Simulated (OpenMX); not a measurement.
Sc3InC:

```
CELL_PARAMETERS angstrom
4.55062 0.00000 0.00000
0.00000 4.55062 0.00000
0.00000 0.00000 4.55062
ATOMIC_POSITIONS crystal
In 0.00000 0.00000 0.00000
Sc 0.50000 0.50000 0.00000
Sc 0.00000 0.50000 0.50000
Sc 0.50000 0.00000 0.50000
C 0.50000 0.50000 0.50000
```

The cell comes from a database or a generator and needn't be the stable form of this composition.

| Quantity | Value |
| --- | --- |
| Program | OpenMX 3.8.5 |
| Task | single point |
| Functional | PBE |
| Potentials or basis | OpenMX 2013 PBE set, In7.0-s3p2d2, Sc7.0-s3p2d2, C6.0-s2p2d1, grid cutoff 500 Ry |
| k mesh | 7 × 7 × 7 |
| Occupations | fermi-dirac, width 0.05 eV |
| Spin | no spin polarisation |

On this cell: pressure 0.4 GPa; largest force zero by symmetry; band gap on the k mesh none (metal or under the smearing width).

The same run follows on a disturbed copy (atoms moved at random, drawn with an rms of 0.05 Å):

```
In Sc C
1.0
     4.55062    0.00000    0.00000
     0.00000    4.55062    0.00000
     0.00000    0.00000    4.55062
In Sc C
1 3 1
Direct
  0.00268 0.99776 0.00571
  0.49487 0.49478 0.98797
  0.00301 0.51426 0.49643
  0.50305 0.99356 0.49086
  0.48556 0.49437 0.50204
```

What does the disturbed cell give?

The energy (extrapolated to zero smearing) moves by +14.4 meV/atom; pressure 0.7 GPa; largest force 0.722 eV/Å; band gap on the k mesh none (metal or under the smearing width).

Forces in eV/Å, atoms in the order of the input:
```
In  -0.136  0.092 -0.271
Sc   0.125  0.019  0.478
Sc  -0.451 -0.563 -0.011
Sc  -0.121  0.334  0.152
C    0.577  0.126 -0.352
```

Caveats: the basis of atomic orbitals isn't converged, which shifts pressures, moduli and gaps.

Run times: of two timed runs behind this (PBE single point; inputs of 5 atoms), the shorter took 3.7 min of wall time and the longer 3.8 min, on one thread of Arm Neoverse V2. Launch command: `openmx Sc3InC.dat -nt 1 > Sc3InC.std`. The hosts were shared with other jobs.
